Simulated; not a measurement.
Wanted: the native input for a run.

```yaml
Task: relaxation of cell and atoms
Functional: PBEsol
Potentials_or_basis: all-electron LAPW, scalar-relativistic
Basis_error_allowed: 0.001 eV/atom
k_mesh: 8 × 8 × 8
Occupations: fermi-dirac, width 0.05 eV
Spin: no spin polarisation
Target_pressure: 30 GPa
```

InTe:

```
Te In
1.0
     0.00000    3.08000    3.08000
     3.08000    0.00000    3.08000
     3.08000    3.08000    0.00000
Te In
1 1
Direct
  0.50000 0.50000 0.50000
  0.00000 0.00000 0.00000
```

One way to write it, as run:

input.yaml

```yaml
crystal:
  lattice:
    - [0.0, 3.08, 3.08]
    - [3.08, 0.0, 3.08]
    - [3.08, 3.08, 0.0]
  atoms:
    - { symbol: Te, position: [0.5, 0.5, 0.5] }
    - { symbol: In, position: [0.0, 0.0, 0.0] }
kpoints:
  mp_grid: { grid: [8, 8, 8] }
scf:
  occupations: { method: fermi_dirac, width: 0.05 }
hamiltonian:
  xc: pbesol
  pseudopotentials: { kind: all_electron, lapw: { basis_error: 0.001 } }
output:
  forces: true
  stress: true
relax:
  f_tol: 0.02
  max_steps: 60
  cell: { p_target: 30 }
```

Potentials or basis: all-electron LAPW, scalar-relativistic.

Run with:

```sh
$ dft run input.yaml --threads 1 --pin off --max-ram 3072MiB --backend cpu --events-out ev --progress --plain --runs-dir out
```

Results of the run:

```
Relaxed volume                                         : 21.69 Å³/atom
Relaxed cell                                           : a = 3.944 Å, b = 3.944 Å, c = 3.944 Å, α = 60.00°, β = 60.00°, γ = 60.00°
Space group after relaxing (to 0.05 Å)                 : Fm-3m (No. 225)
Energy change on relaxing (the enthalpy is what falls) : +533.4 meV/atom
Ionic steps                                            : 6
Pressure after relaxing                                : 30.0 GPa
```

Caveat: the volume moved by over 15 %.

Run time: 58 s on 1 thread of Arm Neoverse N1, on a shared host, peak memory 0.33 GiB.
